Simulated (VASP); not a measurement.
Set up this calculation in VASP 6.6.1, as the native input.

```yaml
Task: single point
Functional: PBEsol
Potentials_or_basis: VASP PAW PBE potentials, release 64 (Ca_sv, Se)
Cutoff: 520 eV
k_mesh: 6 × 6 × 6
Occupations: gaussian, width 0.02 eV
Spin: no spin polarisation
Dipole_correction: no
Further_INCAR_settings: ALGO = Normal; EDIFF = 1e-06; NBANDS = 15
```

The structure of CaSe lies in POSCAR:

```
CaSe
1.0
   -0.0567600000      3.2957100000      3.2957100000
    3.2712240000      0.1036200000      3.1353300000
    3.2712240000      3.1353300000      0.1036200000
Ca Se
1 1
Direct
   -0.0039601881     -0.0171425343     -0.0171425343
    0.7539601881      0.7671425343      0.7671425343
```

The cell comes from a database or a generator and needn't be the stable form of this composition.

The cell isn't the ideal one: strained and moved within a subgroup.

One way to write it, as run:

INCAR

```
PREC     = Accurate       # precision mode
ENCUT    = 520            # plane-wave cutoff, eV
EDIFF    = 1E-6           # SCF threshold, eV
ISMEAR   = 0              # smearing method
SIGMA    = 0.02           # smearing width, eV
LREAL    = F              # projectors in reciprocal space
LASPH    = T              # aspherical terms in the spheres
NELM     = 100            # most SCF steps
ALGO     = Normal         # electronic algorithm
ISIF     = 2              # what is computed and relaxed
LWAVE    = F              # write WAVECAR
LCHARG   = F              # write CHGCAR
GGA      = PS             # functional
NBANDS   = 15             # bands
```

KPOINTS

```
regular mesh
0
Gamma
  6 6 6
```

Potentials or basis: VASP PAW PBE potentials, release 64 (Ca_sv, Se).

Launch:

```sh
$ cat potpaw_PBE.64/Ca_sv/POTCAR potpaw_PBE.64/Se/POTCAR > POTCAR
$ mpirun -np 1 vasp_std > vasp.out
```

Results of the run:

The pressure is 2.6 GPa, the largest force is 1.795 eV/Å and the band gap on the k mesh is 2.76 eV, indirect (least direct gap 2.98 eV).

Caveat: the PAW data sets were made with another functional, which shifts forces and pressure a little.

Run time: 26 s on 1 thread of Intel(R) Xeon(R) 6975P-C (Granite Rapids), on a shared host, peak memory 0.24 GiB.
